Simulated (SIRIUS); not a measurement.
NbC (Niobocarbide) under changes of volume

One of the cells (11.381 Å³/atom); the others are scaled copies at fixed shape and fractional positions:

```xyz
2
Lattice="0.0000 2.2493 2.2493 2.2493 0.0000 2.2493 2.2493 2.2493 0.0000" Properties=species:S:1:pos:R:3 pbc="T T T"
Nb    0.0000    0.0000    0.0000
C     2.2493    2.2493    2.2493
```

- Program: SIRIUS 7.12.0
- Functional: PBEsol
- Potentials or basis: PseudoDojo 0.4.1 PBEsol standard (scalar relativistic)
- Cutoff: 1127 eV
- Density cutoff: 4507 eV
- k mesh: 10 × 10 × 10
- Occupations: fermi-dirac, width 0.05 eV
- Spin: no spin polarisation

| volume (Å³/atom) | energy over the lowest point (meV/atom) | pressure (GPa) |
| --- | --- | --- |
| 10.488 | 27.80 | 17.7 |
| 10.711 | 8.66 | 9.8 |
| 10.934 | 0.00 | 2.6 |
| 11.381 | 10.05 | -9.6 |
| 11.604 | 26.97 | -14.8 |
| 11.827 | ? | ? |

Task: What does the run at 11.827 Å³/atom give?

Result: Energy over the lowest point 50.76 meV/atom; pressure -19.4 GPa.

Worked out: A Birch-Murnaghan fit of order 3 (a polynomial in V^(-2/3)) to the other rows has its minimum at 11.03 Å³/atom with B0 = V·E''(V) = 320 GPa and B' = 4.2. It gives 50.77 meV/atom at 11.827 Å³/atom, against the run's 50.76, and -dE/dV = -19.4 GPa, against -19.4.

Energies are extrapolated to zero smearing.

Time and hardware: 6 timed runs behind this (PBEsol single point; inputs of 2 atoms) took 16 to 22 s of wall time each (median 21 s), on one thread of Intel Xeon 6975P-C (Granite Rapids). The hosts were shared with other jobs, which can slow a run.
